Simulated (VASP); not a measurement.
Here is a VASP 6.6.1 calculation.

INCAR

```
ALGO = Normal ; EDIFF = 1E-6
ENCUT = 520 ; GGA = PE
ISIF = 2 ; ISMEAR = 0
LASPH = T ; LCHARG = F
LREAL = F ; LWAVE = F
NBANDS = 24 ; NELM = 60
PREC = Accurate ; SIGMA = 0.1
```

File KPOINTS:

```
k-points
0
Gamma
  7 7 4
```

Contents of POSCAR:

```
TaN
1.0
    3.0687820000      0.0000000000      0.0000000000
   -1.5343910000      2.6576450000      0.0000000000
    0.0000000000      0.0000000000      4.9704200000
Ta N
2 2
Direct
    0.3333300000      0.6666700000      0.0000000000
    0.6666600000      0.3333300000      0.5000000000
    0.3333300000      0.6666700000      0.3850000000
    0.6666600000      0.3333300000      0.8850000000
```

Potentials or basis: VASP PAW PBE potentials, release 64 (Ta_pv, N).

The run is started by

```sh
$ cat potpaw_PBE.64/Ta_pv/POTCAR potpaw_PBE.64/N/POTCAR > POTCAR
$ mpirun -np 1 vasp_std > vasp.out
```

(1) What does it give for the pressure?

(2) Estimate the band gap on the k mesh.

Answers

(1) 126.8 GPa.

(2) none (metal or under the smearing width).

Caveat: the pressure on the cell as given is tens of GPa; forces of over 1 eV/Å show positions far from the minimum, so gaps and moduli don't describe the material at rest.

Timing: the PBE single point behind this (4 atoms in its input) took 22 s on one MPI rank of AMD EPYC 9R45 (Zen 5). The host was shared with other jobs, which can slow a run.
